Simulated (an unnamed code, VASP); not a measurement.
# Mg3Sb2: VASP beside the unnamed code

```
Sb Mg
1.0
     4.58200    0.00000    0.00000
    -2.29100    3.96813    0.00000
     0.00000    0.00000    7.24400
Sb Mg
2 3
Cartesian
  2.2910 1.3227 5.5417
  0.0000 2.6454 1.7023
  0.0000 0.0000 0.0000
  2.2910 1.3227 2.6803
  0.0000 2.6454 4.5637
```

Alike in both runs: task relaxation of cell and atoms; functional PBE; k mesh 7 × 7 × 4; occupations fermi-dirac, width 0.05 eV; no spin polarisation.

|  | VASP | unnamed code |
| --- | --- | --- |
| version | VASP 6.6.1 | unnamed code |
| potentials or method | VASP PAW PBE potentials, release 64 (Sb, Mg) | unnamed-code PAW |
| plane-wave cutoff (eV) | 600 | 420 |
| valence electrons in the cell | 16 | 60 |

The unnamed code gave:

```
gap on the k mesh at the Fermi level, each at its own relaxed structure (eV) : 0.21
relaxed volume (Å³/atom)                                                     : 26.60
relaxed cell length with the largest relative difference (Å)                 : 7.266
energy change over the relaxation (meV/atom)                                 : -7
```

Task: What did VASP give for the same quantities?

Result: gap on the k mesh at the Fermi level, each at its own relaxed structure (eV): 0.20; relaxed volume (Å³/atom): 26.63; relaxed cell length with the largest relative difference (Å): 7.281; energy change over the relaxation (meV/atom): -8.

The two sets of potentials don't hold the same shells in valence.

Caveats: spin-orbit coupling is left out, which moves the levels of the heavy elements; an odd mesh through Γ misses points on the zone boundary, where band edges often lie (VASP); odd divisions of the mesh miss points on the zone boundary, where band edges often lie, so the gap on the mesh can be too wide (unnamed code); the plane-wave basis is chosen anew once the cell has moved, so the energies of steps on either side of that aren't comparable (unnamed code). Zero-point motion and thermal expansion aren't in these numbers.

Run times:

|  | VASP | unnamed code |
| --- | --- | --- |
| wall time | not given | 23 s |
| run on | 1 core | 2 threads |
| processor | AMD EPYC 7R13 (Zen 3) | Arm Neoverse V1 |
| launch command | `mpirun -np 1 vasp_std > vasp.out` | `dft run input.yaml --threads 2 --pin off --max-ram 5632MiB --backend cpu --events-out ev --progress --plain --runs-dir out` |

Each time is that of a single run on a shared host, so it is rough. The unnamed code's time covers its whole relaxation, of 5 steps. The unnamed code was a development build.
